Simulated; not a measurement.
**Epitaxial strain in CdTe: moduli and critical thickness**

The calculation used an electronic-structure code, DFT PBEsol, scalar-relativistic, plane waves, PAW. Settings: 420 eV cutoff, 6×6×4 k-mesh, Gaussian smearing of 0.02 eV, no spin polarisation.

Starting point, cell and atoms relaxed:

```
CELL_PARAMETERS angstrom
4.58439 0.00000 0.00000
-2.29219 3.97019 0.00000
0.00000 0.00000 7.51918
ATOMIC_POSITIONS crystal
Cd 0.33333 0.66667 0.00029
Cd 0.66667 0.33333 0.50029
Te 0.33333 0.66667 0.37471
Te 0.66667 0.33333 0.87471
```

The a-b plane is strained alike in both directions, as on a substrate, while c and the atoms relax within the symmetry that the strain leaves. Stress is positive in compression; energies are free energies at the smearing used, per atom.

| strain (%) | c (Å) | σ in plane (GPa) | ΔE (meV/atom) |
| --- | --- | --- | --- |
| -6.0 | 7.8865 | 4.79 | 59.09 |
| -4.0 | 7.7587 | 3.11 | 25.83 |
| -2.0 | 7.6338 | 1.51 | 6.32 |
| +0.0 | 7.5192 | -0.02 | 0.00 |
| +2.0 | 7.3970 | -1.39 | 6.05 |
| +4.0 | 7.2851 | -2.61 | 23.39 |
| +6.0 | 7.1777 | -3.66 | 50.62 |

Question: Get the biaxial modulus twice, from the stresses and from the energies of the innermost pair.

Answer: From stress: M = −Δσ/Δε = (1.51 − (-1.39)) / 0.040 = 72 GPa. Two in-plane directions each store σε/2, so the energy density is Mε²: M = (mean ΔE)/(V ε²) = 6.19 meV / (34.214 Å³ × 0.020²) × 0.16022 GPa Å³/meV = 72 GPa. The two agree.

Question: How well does Mε², with M from the stresses, predict the outermost points?

Answer: 55.7 meV predicted against 59.1 computed at -6.0 %; 55.7 meV predicted against 50.6 computed at +6.0 %. Compression costs more than stretching, the usual sign of bonds that stiffen as they shorten.

Question: How does c respond, and up to what thickness can a film with 1 % or 2 % misfit stay coherent on a thick substrate?

Answer: c answers with ε_c = −0.79 ε. In an isotropic solid that ratio is 2ν/(1 − ν), so ν = r/(2 + r) = 0.28. A film of thickness h stores Mε²h per area, 7.2 mJ/m² per nm at 1 %. The Matthews–Blakeslee balance for pure edge misfit dislocations, h = b/(8πf(1 + ν)) × (ln(h/b) + 1), with b taken as the in-plane vector a = 4.58 Å, solved by iteration, gives 4.7 nm at f = 1 % and 1.6 nm at 2 %. This is an isotropic estimate in which the moduli cancel; the real Burgers vector, glide system, anisotropy and slow kinetics can shift it by a factor of a few, mostly upward.

This wurtzite form isn't the usual stable structure of the compound.

Time and hardware: 14 of the runs behind this (inputs of 4 atoms) took 12 to 65 s of wall time each (median 50 s), on one thread of Arm Neoverse V1. Among them: PBEsol single point, 12 s; PBEsol cell relaxation (6 runs), 51 to 65 s each. Launch command: `dft run input.yaml --threads 1 --pin off --max-ram 2560MiB --backend cpu --events-out ev --progress --plain --runs-dir out`. The times give a sense of scale, and aren't a controlled comparison. The hosts were shared, and the program was a development build.
